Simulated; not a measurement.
# Varying the input for CoBr₂

All trials start from this input:

```yaml
crystal:
  lattice:
    - [3.7431884562, 0.0, 0.0]
    - [-1.8715942281, 3.2416962942, 0.0]
    - [0.0, 0.0, 6.41283478]
  atoms:
    - { symbol: Co, position: [0.0, 0.0, 0.0], spin: 3.0 }
    - { symbol: Br, position: [0.33333333, 0.66666667, 0.22196437] }
    - { symbol: Br, position: [0.66666667, 0.33333333, 0.77803563] }
basis:
  ecutwfc: 420
kpoints:
  mp_grid: { grid: [6, 6, 2] }
hamiltonian:
  xc: pbe
scf:
  occupations: { method: gaussian, width: 0.1 }
  lower_state_search: "off"
output:
  forces: true
  stress: true
  eigenvalues: true
  populations: true
magnetization:
  spin_polarized: true
```

Command:

```bash
dft run input.yaml --threads 1 --pin off --max-ram 1331MiB --backend cpu --events-out ev --progress --plain --runs-dir out
```

The run converges in 15 SCF iterations on 14 irreducible k-points: pressure 0.36 GPa, largest force 0.023 eV/Å, gap on the sampled k-points 0.38 eV, cell moment 3.00 μB.

The inputs are trials, many of them unsound on purpose. Their numbers show the effect of the settings and aren't properties of the material. Each trial's input is given as a difference from the reference's; energies are extrapolated to zero smearing where there is one, and pressure is positive in compression.

Problem. Trial 1:

```diff
 crystal:
   atoms:
-    - { symbol: Co, position: [0.0, 0.0, 0.0], spin: 3.0 }
-    - { symbol: Br, position: [0.33333333, 0.66666667, 0.22196437] }
-    - { symbol: Br, position: [0.66666667, 0.33333333, 0.77803563] }
+    - { symbol: Co, position: [0.0, 0.0, 0.0], spin: 2.72 }
+    - { symbol: Br, position: [0.3333333333, 0.6666666667, 0.22196437], spin: 0.2 }
+    - { symbol: Br, position: [0.6666666667, 0.3333333333, 0.77803563], spin: 0.2 }
 basis:
-  ecutwfc: 420
+  ecutwfc: "25 Ry"
 kpoints:
-  mp_grid: { grid: [6, 6, 2] }
+  mp_grid: { kspacing: 0.84 }
 hamiltonian:
-  xc: pbe
+  xc: r2scan
 scf:
+  mixing: { beta: 0.32 }
+  max_iter: 77
```

What does the program give?

Solution. The run converges in 19 SCF iterations on 6 irreducible k-points: pressure 0.39 GPa, largest force 0.017 eV/Å, gap on the sampled k-points 1.53 eV, cell moment 3.00 μB. It warns that the cutoff lies under the recommended one, 500 eV for these potentials; that the state wasn't tested for a lower one.

Problem. Trial 2:

```diff
 crystal:
   atoms:
-    - { symbol: Co, position: [0.0, 0.0, 0.0], spin: 3.0 }
-    - { symbol: Br, position: [0.33333333, 0.66666667, 0.22196437] }
-    - { symbol: Br, position: [0.66666667, 0.33333333, 0.77803563] }
+    - { symbol: Co, position: [0.0, 0.0, 0.0], spin: 2.72 }
+    - { symbol: Br, position: [0.3333333333, 0.6666666667, 0.22196437], spin: 0.2 }
+    - { symbol: Br, position: [0.6666666667, 0.3333333333, 0.77803563], spin: 0.2 }
 kpoints:
-  mp_grid: { grid: [6, 6, 2] }
+  mp_grid: { kspacing: 0.81 }
 hamiltonian:
+  hubbard: { sites: [{ species: Co, l: d, u_eff: 3.8 }], projectors: atomic }
```

What does the program give?

Solution. The run converges in 24 SCF iterations on 6 irreducible k-points: pressure 2.77 GPa, largest force 0.204 eV/Å, gap on the sampled k-points 2.19 eV, cell moment 3.00 μB. Under a U the state reached may not be the lowest.

Problem. Trial 3:

```diff
 crystal:
   atoms:
-    - { symbol: Co, position: [0.0, 0.0, 0.0], spin: 3.0 }
-    - { symbol: Br, position: [0.33333333, 0.66666667, 0.22196437] }
-    - { symbol: Br, position: [0.66666667, 0.33333333, 0.77803563] }
+    - { symbol: Co, position: [0.0, 0.0, 0.0], spin: 2.72 }
+    - { symbol: Br, position: [0.3333333333, 0.6666666667, 0.22196437], spin: 0.2 }
+    - { symbol: Br, position: [0.6666666667, 0.3333333333, 0.77803563], spin: 0.2 }
 kpoints:
-  mp_grid: { grid: [6, 6, 2] }
+  mp_grid: { grid: [3, 3, 1] }
 scf:
-  occupations: { method: gaussian, width: 0.1 }
+  occupations: { method: tetrahedron }
```

What does the program give?

Solution. The run converges in 20 SCF iterations on 3 irreducible k-points: energy 15.1 meV per atom above the reference, pressure 0.54 GPa, largest force 0.046 eV/Å, gap on the sampled k-points 0.41 eV, cell moment 3.00 μB. It warns that the printed bands weren't solved further after the SCF; that the state wasn't tested for a lower one; that forces and stress under tetrahedra may miss the energy's slope.

Problem. Trial 4:

```diff
 crystal:
   atoms:
-    - { symbol: Co, position: [0.0, 0.0, 0.0], spin: 3.0 }
-    - { symbol: Br, position: [0.33333333, 0.66666667, 0.22196437] }
-    - { symbol: Br, position: [0.66666667, 0.33333333, 0.77803563] }
+    - { symbol: Co, position: [0.0, 0.0, 0.0], spin: 2.72 }
+    - { symbol: Br, position: [0.3333333333, 0.6666666667, 0.22196437], spin: 0.2 }
+    - { symbol: Br, position: [0.6666666667, 0.3333333333, 0.77803563], spin: 0.2 }
-basis:
-  ecutwfc: 420
+basis: {}
```

How does this run end?

Solution. The run converges in 24 SCF iterations on 14 irreducible k-points: the reference's energy to 0.01 meV per atom, pressure 0.36 GPa, largest force 0.023 eV/Å, gap on the sampled k-points 0.38 eV, cell moment 3.00 μB.

Problem. Trial 5:

```diff
 crystal:
   atoms:
-    - { symbol: Co, position: [0.0, 0.0, 0.0], spin: 3.0 }
+    - { symbol: Co, position: [0.0, 0.0, 0.0] }
 basis:
-  ecutwfc: 420
+  ecutwfc: 250
+  xc_grid: 4
 kpoints:
-  mp_grid: { grid: [6, 6, 2] }
+  mp_grid: { grid: [3, 3, 1] }
 scf:
-  occupations: { method: gaussian, width: 0.1 }
-  lower_state_search: "off"
+  occupations: { method: cold }
 output:
-  populations: true
 magnetization:
+  initial_magnetization: 6.0
```

How does this run end?

Solution. The run converges in 29 SCF iterations on 3 irreducible k-points: energy 1.41 eV per atom above the reference, pressure 0.92 GPa (unreliable at so low a cutoff), largest force 0.053 eV/Å (unreliable too), gap on the sampled k-points 0.37 eV, cell moment 3.00 μB. It warns that the cutoff lies under the recommended one, 420 eV for these potentials; that an atom started with the most moment that its open shells hold, not with the one typed; that the state wasn't tested for a lower one.

Problem. Trial 6:

```diff
 crystal:
   atoms:
-    - { symbol: Co, position: [0.0, 0.0, 0.0], spin: 3.0 }
-    - { symbol: Br, position: [0.33333333, 0.66666667, 0.22196437] }
-    - { symbol: Br, position: [0.66666667, 0.33333333, 0.77803563] }
+    - { symbol: Co, position: [0.0, 0.0, 0.0], spin: 2.72 }
+    - { symbol: Br, position: [0.3333333333, 0.6666666667, 0.22196437], spin: 0.2 }
+    - { symbol: Br, position: [0.6666666667, 0.3333333333, 0.77803563], spin: 0.2 }
 kpoints:
-  mp_grid: { grid: [6, 6, 2] }
+  mp_grid: { kspacing: 1.1 }
 hamiltonian:
-  xc: pbe
+  xc: lda
```

What does the program give?

Solution. The run converges in 24 SCF iterations on 2 irreducible k-points: pressure -3.99 GPa, largest force 0.715 eV/Å, no gap, cell moment 2.88 μB.

Wall time of the runs with 3 atoms in the input: LDA single point, 6.4 s; PBE+U single point, 12 s; PBE single point (4 runs), 7.2 to 17 s each; r2SCAN single point, 19 s. They ran on one thread (processor not recorded). This isn't a like-for-like benchmark. The program was a development build.
